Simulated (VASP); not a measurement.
A calculation with VASP 6.6.1 of Cs2PdF6 (native input, structure from a POSCAR):

Contents of INCAR:

```
  PREC = Accurate
  ENCUT = 520
  EDIFF = 1E-6
  ISMEAR = 0
  SIGMA = 0.05
  LREAL = False
  LASPH = True
  NELM = 100
  ALGO = Fast
  ISIF = 2
  LWAVE = False
  LCHARG = True
  GGA = PE
  LELF = True
  LVHAR = True
```

File KPOINTS:

```
regular mesh
0
Gamma
  5 5 5
```

File POSCAR:

```
Cs2PdF6
6.364
    0.000000000000      0.707102451288      0.707102451288
    0.707102451288      0.000000000000      0.707102451288
    0.707102451288      0.707102451288      0.000000000000
Cs Pd F
2 1 6
Direct
    0.7500000000      0.7500000000      0.7500000000
    0.2500000000      0.2500000000      0.2500000000
    0.0000000000      0.0000000000      0.0000000000
    0.7900000000      0.7900000000      0.2100000000
    0.2100000000      0.2100000000      0.7900000000
    0.7900000000      0.2100000000      0.7900000000
    0.2100000000      0.7900000000      0.7900000000
    0.2100000000      0.7900000000      0.2100000000
    0.7900000000      0.2100000000      0.2100000000
```

Potentials or basis: VASP PAW PBE potentials, release 64 (Cs_sv, Pd, F).

The run is started by

```sh
$ cat potpaw_PBE.64/Cs_sv/POTCAR potpaw_PBE.64/Pd/POTCAR potpaw_PBE.64/F/POTCAR > POTCAR
$ mpirun -np 1 vasp_std > vasp.out
```

Write the same calculation in another form: ASE script, structure typed inline.

As run:

run.py

```python
from ase import Atoms
from ase.calculators.vasp import Vasp
from ase.dft.bandgap import bandgap

atoms = Atoms(
    ['Cs', 'Cs', 'Pd', 'F', 'F', 'F', 'F', 'F', 'F'],
    cell=[[0.0, 4.5, 4.5], [4.5, 0.0, 4.5], [4.5, 4.5, 0.0]],
    scaled_positions=[[0.75, 0.75, 0.75], [0.25, 0.25, 0.25], [0.0, 0.0, 0.0], [0.79, 0.79, 0.21], [0.21, 0.21, 0.79], [0.79, 0.21, 0.79], [0.21, 0.79, 0.79], [0.21, 0.79, 0.21], [0.79, 0.21, 0.21]],
    pbc=True,
)
calc = Vasp(
    directory='calc',
    xc='pbe',
    pp='PBE',
    setups='materialsproject',
    prec='Accurate',
    encut=520,
    ediff=1e-06,
    ismear=0,
    sigma=0.05,
    lreal=False,
    lasph=True,
    nelm=60,
    algo='Fast',
    isif=2,
    lwave=False,
    lcharg=False,
    kpts=[5, 5, 5],
    gamma=True,
    nbands=45,
)
atoms.calc = calc

print('energy (eV):', atoms.get_potential_energy())
print('free energy (eV):', atoms.get_potential_energy(force_consistent=True))
print('forces (eV/A):')
print(atoms.get_forces())
print('stress (eV/A^3, Voigt):', atoms.get_stress())
print('Fermi level (eV):', calc.get_fermi_level())
gap, top, bottom = bandgap(calc)
print('band gap (eV):', gap, 'from (spin, k, band)', top, 'to', bottom)
```

Potentials or basis: VASP PAW PBE potentials, release 64 (Cs_sv, Pd, F).

The run is started by

```bash
$ python run.py
```

Both were run:

|  | native input, structure from a POSCAR | ASE script, structure typed inline |
| --- | --- | --- |
| Pressure | 4.8 GPa | 4.9 GPa |
| Largest force | 1.150 eV/Å | 1.150 eV/Å |
| Band gap on the k mesh | 2.57 eV, indirect (least direct gap 2.62 eV) | 2.57 eV, indirect (least direct gap 2.62 eV) |

Keys that steer only the numerical path or the files written may differ.

Caveat: spin-orbit coupling is left out, which moves the levels of the heavy elements; an odd mesh through Γ misses points on the zone boundary, where band edges often lie; forces of over 1 eV/Å show positions far from the minimum, so gaps and moduli don't describe the material at rest.

Of two timed runs behind this (PBE single point; inputs of 9 atoms), the shorter needed 88 s of wall time and the longer 99 s, on one MPI rank of Intel Xeon Platinum 8375C (Ice Lake). The hosts were shared with other jobs.
